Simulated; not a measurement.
# MoPt2 (Immm): notebook

Runs on MoPt2. Level: LDA. Tasks: single point, equation of state.

Program: an electronic-structure code. These are calculated values, not measurements. Logs are shortened: lines on timing, memory, paths and dates and some standing lists are left out, and cuts for length are marked.

## (1) Starting point

The structure is orthorhombic, space group Immm (No. 71). Conventional cell: a = 2.748 Å, b = 3.915 Å, c = 8.238 Å, α = 90.00°, β = 90.00°, γ = 90.00°. Around Pt (site symmetry mm2) lie 3 Pt at 2.42 to 2.75 Å and 4 Mo at 2.68 Å. Around Mo (site symmetry mmm) lie 10 Pt at 2.68 to 2.91 Å and 2 Mo at 2.75 Å.

## (2) Single point, LDA, 13.89 Å³/atom (volume scaled by 0.94)

The input, input.yaml:

```yaml
crystal:
  lattice:
    - [-1.3459513134, 1.9175398078, 4.0349151818]
    - [1.3459513134, -1.9175398078, 4.0349151818]
    - [1.3459513134, 1.9175398078, -4.0349151818]
  atoms:
    - { symbol: Pt, position: [0.353, 0.353, 0.0] }
    - { symbol: Pt, position: [0.647, 0.647, 0.0] }
    - { symbol: Mo, position: [0.0, 0.0, 0.0] }
hamiltonian:
  xc: lda
  pseudopotentials: { kind: paw }
kpoints:
  mp_grid: { grid: [12, 12, 12] }
scf:
  occupations: { method: fermi_dirac, width: 0.05 }
output:
  forces: true
  stress: true
  eigenvalues: true
```

Potentials or basis: built-in PAW.

Run with:

```console
> dft run input.yaml --threads 2 --pin off --max-ram 5632MiB --backend cpu --events-out ev --progress --plain --runs-dir out
```

Output:

```text
Warning: RAYON_NUM_THREADS=2 ignored (pool sized by the plan → 2); use --threads N
basis.fft_grid_basis auto: the FFT boxes are laid along the combinations [[1, 0, 1], [0, 1, 1], [0, 0, 1]] of the cell's own vectors, 3.835, 2.692 and 4.666 Å long. The dense box has 27×18×32 points. Along the cell's own vectors, as sized, it would have 32×32×32, 2.11 times as many. Of the 8 symmetry operations that the crystal satisfies within crystal.symmetry.tolerance (time reversal apart; of a slab, those that keep its plane) the dense box along the cell's own vectors carries 8, and the one as laid loses 6 of those. basis.fft_grid_basis: typed keeps the cell's own vectors: state it where this run's energies or levels are differenced outside the engine with another run's, or held beside a run that keeps those vectors.
Engine: dft, x86_64-unknown-linux-gnu
Pseudopotentials: kind: paw
Pseudopotential: Pt, paw, valence charge 18, recommended cutoff 420 eV (normal), Pt.paw
Pseudopotential: Mo, paw, valence charge 14, recommended cutoff 420 eV (normal), Mo.paw
Functional definition: SPW92
  exchange = slater_x
  correlation = pw_c
Crystal: 3 atoms, lattice volume = 41.655 Å³
Basis set: ecut = 420 eV, 819 PW (Γ), FFT grids on a1+a3, a2+a3, a3
Bands: 30, of which v1, the nominal top of the filled ones, is band 25 counted from 1 (24 counted from 0)
Symmetry: 8 space group operations
Space group: Immm (ITA 71), of the structure as read, at distance tolerance 3.5e-5 Å
k-points: 280 of 1728
Non-local potential: Pt, projectors of the file, l = 0: 3, l = 1: 2, l = 2: 2, l = 3: 1
Non-local potential: Mo, projectors of the file, l = 0: 3, l = 1: 2, l = 2: 2, l = 3: 1
PAW form: soft (Blöchl's): semilocal exchange-correlation on the pseudo side does not see the compensation charge
PAW frozen core: Pt, regenerated for the run's functional, and the local potential with it (the file was generated under x = pbe(κ = 0.804, μ = 0.2195149727645171), c = pbe(β = 0.06672455060314922))
PAW frozen core: Mo, regenerated for the run's functional, and the local potential with it (the file was generated under x = pbe(κ = 0.804, μ = 0.2195149727645171), c = pbe(β = 0.06672455060314922))
PAW one-centre angular grid: Pt, 590 points (default); XC on 64 Gauss nodes
PAW one-centre angular grid: Mo, 590 points (default); XC on 64 Gauss nodes
Initial density: superposition of atomic densities (neutral atoms: chi_scale 0, normalization atom), corrected by the library's trained network
Initial wavefunctions: pseudopotential atomic-orbital guess
Functional: x = slater, c = lda
SCF iter   1: F=—  HF=-29333.232423 eV  |F-HF|=—  |Δ(HF+E_count)|=         —  Δρ=9.22e-3  dr2=2.58e-2  ethr=1.77e-3  ⟨swp⟩=6.0  Hψ=32289  notcnv=0
preconditioner: auto → Kerker (q_TF=auto, 2.813 Å⁻¹)  [metal: Δε(μ)=0.018 eV  Ē_g=7.140 eV  σ=0.050 eV  W_gap=0.09  n_scr=10 (ndim 8)  ℏωp=29.3 eV  f_vac=0.000  D(μ)=1.68/eV (n_scr^D=10)]
SCF iter   2: F=—  HF=-29333.231107 eV  |F-HF|=—  |Δ(HF+E_count)|=   1.32e-3  Δρ=5.11e-3  dr2=8.66e-3  ethr=5.16e-5  ⟨swp⟩=1.8  Hψ=11414  notcnv=0
SCF iter   3: F=—  HF=-29333.229784 eV  |F-HF|=—  |Δ(HF+E_count)|=   1.32e-3  Δρ=4.87e-4  dr2=1.10e-4  ethr=1.73e-5  ⟨swp⟩=2.3  Hψ=11207  notcnv=0
SCF iter   4: F=—  HF=-29333.229763 eV  |F-HF|=—  |Δ(HF+E_count)|=   2.06e-5  Δρ=1.04e-4  dr2=5.48e-6  ethr=2.20e-7  ⟨swp⟩=2.3  Hψ=12098  notcnv=0
SCF iter   5: F=—  HF=-29333.229756 eV  |F-HF|=—  |Δ(HF+E_count)|=   7.19e-6  Δρ=2.24e-5  dr2=1.97e-7  ethr=1.10e-8  ⟨swp⟩=2.3  Hψ=12363  notcnv=0
SCF iter   6: F=-29333.229756 eV  HF=-29333.229756 eV  |F-HF|=1.44e-9  |Δ(HF+E_count)|=   2.93e-8  Δρ=4.05e-6  dr2=4.07e-9  ethr=2.00e-10  ⟨swp⟩=5.0  Hψ=30723  notcnv=0
SCF 1 converged in 6 iterations: F = -29333.229756 eV  dr2 = 4.07e-9
SCF converged after 6 iterations
Free energy (F): -29333.229756 eV
Harris-Foulkes:  -29333.229756 eV  (|F-HF|=1.44e-9)
Internal energy: -29333.215700 eV  (E = F + TS)
E sigma→0 (E₀):  -29333.222728 eV
Entropy (-TS):   -0.014056 eV (-4.685 meV/atom)
Fermi energy:    25.338842 eV
--- Per-component energies (eV) ---
  E_band       = -220.656143
  E_kinetic    = 1734.142937
  E_local      = -3578.525522  (includes V_loc(G=0)·N_el)
  E_nonlocal   = 560.017482
  E_hartree    = 1323.365102
  E_xc         = -710.199472
  E_vxc        = -843.241333  (∫ρ·V_xc dr)
  E_paw        = -21445.952780  (= ΣΔE_a)
  E_vpaw       = -739.782065  (= ΣTr[D̂ρ^β])
  E_aug_tail   = 0.000370  (compensation charges beyond the density's cutoff)
  E_ewald      = -7217.464371
  E_core_change = 1.400555  (= ΣΔE_core)
  E_smearing   = -0.014056  (= −TS)
  E_closure    = 0.000000  (closes the sum)
  Σ components = -29333.229756   (vs F -29333.229756, Δ=0.00e0)
--- Forces (eV/Å), atoms counted from 1 ---
  atom   1  Pt     0.00000000     0.00000000    -6.08405382
  atom   2  Pt     0.00000000     0.00000000     6.08405382
  atom   3  Mo     0.00000000     0.00000000    -0.00000000
  max |Σ_I F_I| component: 8.88e-16 eV/Å
--- Stress (GPa, compression-positive) ---
       18.946368       0.000000       0.000000
        0.000000      22.663139       0.000000
        0.000000       0.000000      48.088939
  P = ⅓ Tr σ = 29.8995 GPa (298.995 kbar)
--- Band table (eV; the first three rows and the last of 280) ---
  k-point 0: bands = ["-74.0201", "-73.9595", "-35.9176", "-28.5942", "-28.1922", "-28.1357", "-27.9100", "-27.8977", "-27.8862", "-10.1586", "-10.0963", "-9.4859", "14.8286", "18.5739", "18.7377", "19.6775", "20.1668", "20.6172", "20.9999", "21.1909", "21.8871", "22.1603", "23.1126", "23.4853", "23.6849", "24.4644", "26.4132", "27.8853", "30.7846", "31.8496"]
  k-point 1: bands = ["-74.0185", "-73.9589", "-35.9090", "-28.5907", "-28.1871", "-28.1355", "-27.9350", "-27.9234", "-27.8819", "-10.1549", "-10.0856", "-9.5645", "15.1351", "18.7610", "18.9397", "19.6041", "20.1125", "20.2474", "20.9338", "21.1308", "21.6726", "22.4234", "22.6154", "23.4104", "24.4750", "24.5880", "26.3688", "27.8210", "31.2200", "32.0050"]
  k-point 2: bands = ["-74.0141", "-73.9570", "-35.8851", "-28.5797", "-28.1730", "-28.1376", "-28.0031", "-27.9824", "-27.8811", "-10.1423", "-10.0581", "-9.7743", "15.9471", "18.9491", "19.3689", "19.4528", "19.8608", "19.9940", "20.7982", "20.9753", "21.6120", "22.1009", "23.1694", "23.3522", "24.8303", "24.8642", "26.4666", "27.4462", "31.8748", "32.5860"]
  k-point 279: bands = ["-74.0071", "-73.9726", "-35.9204", "-28.5001", "-28.2680", "-28.0589", "-27.9778", "-27.9605", "-27.8469", "-10.1544", "-10.1098", "-9.4844", "16.9362", "17.4693", "17.5798", "18.3292", "19.0881", "20.6902", "21.4849", "21.8458", "22.1035", "22.3912", "23.3982", "24.0177", "24.6052", "26.6284", "26.6600", "27.1826", "27.5524", "28.2558"]
```

Run time: 11 s. Hardware: 2 threads of AMD EPYC 7R43 (Zen 3), shared host; peak memory 0.56 GiB.

Results:

```
Free energy            : -29333.2298 eV
Pressure               : 29.9 GPa
Largest force          : 6.084 eV/Å
Band gap on the k mesh : none (metal or under the smearing width)
```

Caveat: the PAW data sets come from PBE, with cores solved anew for the run's functional, which leaves a small shift of forces and pressure; forces of over 1 eV/Å show positions far from the minimum, so gaps and moduli don't describe the material at rest.

## (3) Single point, LDA, 14.18 Å³/atom (volume scaled by 0.96)

Changes to input.yaml since step 2:

```diff
@@ -2,5 +2,5 @@
   lattice:
-    - [-1.3459513134, 1.9175398078, 4.0349151818]
-    - [1.3459513134, -1.9175398078, 4.0349151818]
-    - [1.3459513134, 1.9175398078, -4.0349151818]
+    - [-1.3554301561, 1.9310440542, 4.0633310137]
+    - [1.3554301561, -1.9310440542, 4.0633310137]
+    - [1.3554301561, 1.9310440542, -4.0633310137]
   atoms:
@@ -20 +20,5 @@
   eigenvalues: true
+  write_density: true
+  write_potential: true
+  elf: true
+  volumetric_format: npy
```

Potentials or basis: built-in PAW.

Run with:

```console
> dft run input.yaml --threads 2 --pin off --max-ram 5632MiB --backend cpu --events-out ev --progress --plain --runs-dir out
```

Run time: 12 s. Hardware: 2 threads of AMD EPYC 7R43 (Zen 3), shared host; peak memory 0.57 GiB.

Results (log left out):

| Quantity | Value |
| --- | --- |
| Free energy | -29333.3700 eV |
| Pressure | 21.0 GPa |
| Largest force | 5.611 eV/Å |
| Band gap on the k mesh | none (metal or under the smearing width) |

Caveat: the PAW data sets come from PBE, with cores solved anew for the run's functional, which leaves a small shift of forces and pressure; forces of over 1 eV/Å show positions far from the minimum, so gaps and moduli don't describe the material at rest.

## (4) Single point, LDA, 14.48 Å³/atom (volume scaled by 0.98)

Changes to input.yaml since step 3:

```diff
@@ -2,5 +2,5 @@
   lattice:
-    - [-1.3554301561, 1.9310440542, 4.0633310137]
-    - [1.3554301561, -1.9310440542, 4.0633310137]
-    - [1.3554301561, 1.9310440542, -4.0633310137]
+    - [-1.3647782456, 1.9443620203, 4.0913548717]
+    - [1.3647782456, -1.9443620203, 4.0913548717]
+    - [1.3647782456, 1.9443620203, -4.0913548717]
   atoms:
```

Run with:

```console
> dft run input.yaml --threads 2 --pin off --max-ram 5632MiB --backend cpu --events-out ev --progress --plain --runs-dir out
```

Wall time 18 s (2 threads of AMD EPYC 7R43 (Zen 3), shared host); peak memory 0.58 GiB.

Results (log left out):

* Free energy: -29333.4636 eV
* Pressure: 13.0 GPa
* Largest force: 5.169 eV/Å
* Band gap on the k mesh: none (metal or under the smearing width)

Caveat: the PAW data sets come from PBE, with cores solved anew for the run's functional, which leaves a small shift of forces and pressure; forces of over 1 eV/Å show positions far from the minimum, so gaps and moduli don't describe the material at rest.

## (5) Single point, LDA, 14.77 Å³/atom

The input, input.yaml:

```yaml
crystal:
  lattice:
    - [-1.374, 1.9575, 4.119]
    - [1.374, -1.9575, 4.119]
    - [1.374, 1.9575, -4.119]
  atoms:
    - { symbol: Pt, position: [0.353, 0.353, 0.0] }
    - { symbol: Pt, position: [0.647, 0.647, 0.0] }
    - { symbol: Mo, position: [0.0, 0.0, 0.0] }
hamiltonian:
  xc: lda
  pseudopotentials: { kind: paw }
kpoints:
  mp_grid: { grid: [12, 12, 12] }
scf:
  occupations: { method: fermi_dirac, width: 0.05 }
output:
  forces: true
  stress: true
  eigenvalues: true
```

Run with:

```console
> dft run input.yaml --threads 2 --pin off --max-ram 5632MiB --backend cpu --events-out ev --progress --plain --runs-dir out
```

Run time: 9.5 s. Hardware: 2 threads of AMD EPYC 7R43 (Zen 3), shared host; peak memory 0.56 GiB.

It converged, with:

```yaml
Free_energy: -29333.5156 eV
Pressure: 5.9 GPa
Largest_force: 4.757 eV/Å
Band_gap_on_the_k_mesh: none (metal or under the smearing width)
```

Caveat: the PAW data sets come from PBE, with cores solved anew for the run's functional, which leaves a small shift of forces and pressure; forces of over 1 eV/Å show positions far from the minimum, so gaps and moduli don't describe the material at rest.

## (6) Single point, LDA, 15.07 Å³/atom (volume scaled by 1.02)

Changes to input.yaml since step 5:

```diff
@@ -2,5 +2,5 @@
   lattice:
-    - [-1.374, 1.9575, 4.119]
-    - [1.374, -1.9575, 4.119]
-    - [1.374, 1.9575, -4.119]
+    - [-1.3830996029, 1.970463954, 4.1462789407]
+    - [1.3830996029, -1.970463954, 4.1462789407]
+    - [1.3830996029, 1.970463954, -4.1462789407]
   atoms:
```

Potentials or basis: built-in PAW.

Run with:

```console
> dft run input.yaml --threads 2 --pin off --max-ram 5632MiB --backend cpu --events-out ev --progress --plain --runs-dir out
```

Wall time 12 s (2 threads of AMD EPYC 7R43 (Zen 3), shared host); peak memory 0.57 GiB.

Results (log left out):

```
Free energy            : -29333.5307 eV
Pressure               : -0.4 GPa
Largest force          : 4.371 eV/Å
Band gap on the k mesh : none (metal or under the smearing width)
```

Caveat: the PAW data sets come from PBE, with cores solved anew for the run's functional, which leaves a small shift of forces and pressure; forces of over 1 eV/Å show positions far from the minimum, so gaps and moduli don't describe the material at rest.

## (7) Single point, LDA, 15.36 Å³/atom (volume scaled by 1.04)

Changes to input.yaml since step 6:

```diff
@@ -2,5 +2,5 @@
   lattice:
-    - [-1.3830996029, 1.970463954, 4.1462789407]
-    - [1.3830996029, -1.970463954, 4.1462789407]
-    - [1.3830996029, 1.970463954, -4.1462789407]
+    - [-1.3920810208, 1.983259533, 4.1732035843]
+    - [1.3920810208, -1.983259533, 4.1732035843]
+    - [1.3920810208, 1.983259533, -4.1732035843]
   atoms:
@@ -20 +20,5 @@
   eigenvalues: true
+  write_density: true
+  write_potential: true
+  elf: true
+  volumetric_format: npy
```

Run with:

```console
> dft run input.yaml --threads 2 --pin off --max-ram 5632MiB --backend cpu --events-out ev --progress --plain --runs-dir out
```

Wall time 17 s (2 threads of AMD EPYC 7R43 (Zen 3), shared host); peak memory 0.59 GiB.

The run converged. Its results:

```
Free energy            : -29333.5129 eV
Pressure               : -6.0 GPa
Largest force          : 4.011 eV/Å
Band gap on the k mesh : none (metal or under the smearing width)
```

Caveat: the PAW data sets come from PBE, with cores solved anew for the run's functional, which leaves a small shift of forces and pressure; forces of over 1 eV/Å show positions far from the minimum, so gaps and moduli don't describe the material at rest.

## (8) Single point, LDA, 15.66 Å³/atom (volume scaled by 1.06)

Changes to input.yaml since step 7:

```diff
@@ -2,5 +2,5 @@
   lattice:
-    - [-1.3920810208, 1.983259533, 4.1732035843]
-    - [1.3920810208, -1.983259533, 4.1732035843]
-    - [1.3920810208, 1.983259533, -4.1732035843]
+    - [-1.400948018, 1.9958920999, 4.1997852156]
+    - [1.400948018, -1.9958920999, 4.1997852156]
+    - [1.400948018, 1.9958920999, -4.1997852156]
   atoms:
```

Run with:

```console
> dft run input.yaml --threads 2 --pin off --max-ram 5632MiB --backend cpu --events-out ev --progress --plain --runs-dir out
```

Run time: 16 s. Hardware: 2 threads of AMD EPYC 7R43 (Zen 3), shared host; peak memory 0.59 GiB.

The run converged. Its results:

| Quantity | Value |
| --- | --- |
| Free energy | -29333.4657 eV |
| Pressure | -11.0 GPa |
| Largest force | 3.674 eV/Å |
| Band gap on the k mesh | none (metal or under the smearing width) |

Caveat: the PAW data sets come from PBE, with cores solved anew for the run's functional, which leaves a small shift of forces and pressure; forces of over 1 eV/Å show positions far from the minimum, so gaps and moduli don't describe the material at rest.

## (9) Equation of state, LDA

Potentials or basis: built-in PAW.

No new run: the results of the series are fitted here.

What came out:

- Equilibrium volume: 15.05 Å³/atom
- Bulk modulus at fixed shape and positions: 305 GPa
- Pressure derivative of the bulk modulus: 4.9

Energy against volume, from the lowest point:
| volume (Å³/atom) | energy (meV/atom) |
| --- | --- |
| 13.885 | 100.32 |
| 14.180 | 53.58 |
| 14.476 | 22.38 |
| 14.771 | 5.02 |
| 15.067 | 0.00 |
| 15.362 | 5.95 |
| 15.658 | 21.66 |

Caveat: the cell was scaled at fixed shape and fractional positions, which overstates the stiffness of a crystal with free parameters, most of all of layers and chains. The run has no spin-orbit coupling, so splittings on Pt are missing.
